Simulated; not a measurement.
MnPt3 under changes of volume

One of the cells (14.830 Å³/atom); the others are scaled copies at fixed shape and fractional positions:

```xyz
4
Lattice="3.9000 0.0000 0.0000 0.0000 3.9000 0.0000 0.0000 0.0000 3.9000" Properties=species:S:1:pos:R:3 pbc="T T T"
Pt    1.9500    1.9500    0.0000
Pt    1.9500    0.0000    1.9500
Pt    0.0000    1.9500    1.9500
Mn    0.0000    0.0000    0.0000
```

* Program: an electronic-structure code
* Functional: PBEsol
* Potentials or basis: built-in PAW
* Cutoff: 420 eV (not typed: the program's choice for these potentials)
* k mesh: 7 × 7 × 7
* Occupations: fermi-dirac, width 0.05 eV
* Spin: collinear spin, ferromagnetic start
* Starting moments: [0.0, 0.0, 0.0, 4.0] μB

```tsv
volume (Å³/atom)	energy over the lowest point (meV/atom)	pressure (GPa)	moment (μB per cell)
13.940	20.67	11.7	4.17
14.237	4.90	5.4	4.19
14.533	0.00	0.0	4.20
14.830	4.66	-4.9	4.21
15.126	?	?	?
15.423	38.26	-12.9	4.22
15.720	65.27	-16.2	4.22
```

Task: What does the run at 15.126 Å³/atom give?

Result: Energy over the lowest point 17.77 meV/atom; pressure -9.1 GPa; moment 4.21 μB per cell.

Worked out: A Birch-Murnaghan fit of order 3 (a polynomial in V^(-2/3)) to the other rows has its minimum at 14.53 Å³/atom with B0 = V·E''(V) = 253 GPa and B' = 5.3. It gives 17.73 meV/atom at 15.126 Å³/atom, against the run's 17.77, and -dE/dV = -9.1 GPa, against -9.1. A parabola through the other rows of the moment, of slope 0.016 μB per Å³/atom there, gives 4.22 μB, against the run's 4.21.

Energies are extrapolated to zero smearing.

Caveats: the PAW data sets come from PBE, with cores solved anew for the run's functional, which leaves a small shift of forces and pressure.

Cost: 7 timed runs behind this (PBEsol single point; inputs of 4 atoms) took 5.2 to 6.6 s of wall time each (median 5.6 s), on one thread of Intel Xeon at 2.3 GHz. Launch command: `dft run input.yaml --threads 1 --pin off --max-ram 3584MiB --backend cpu --events-out ev --progress --plain --runs-dir out`. The hosts were shared, and the program was a development build.
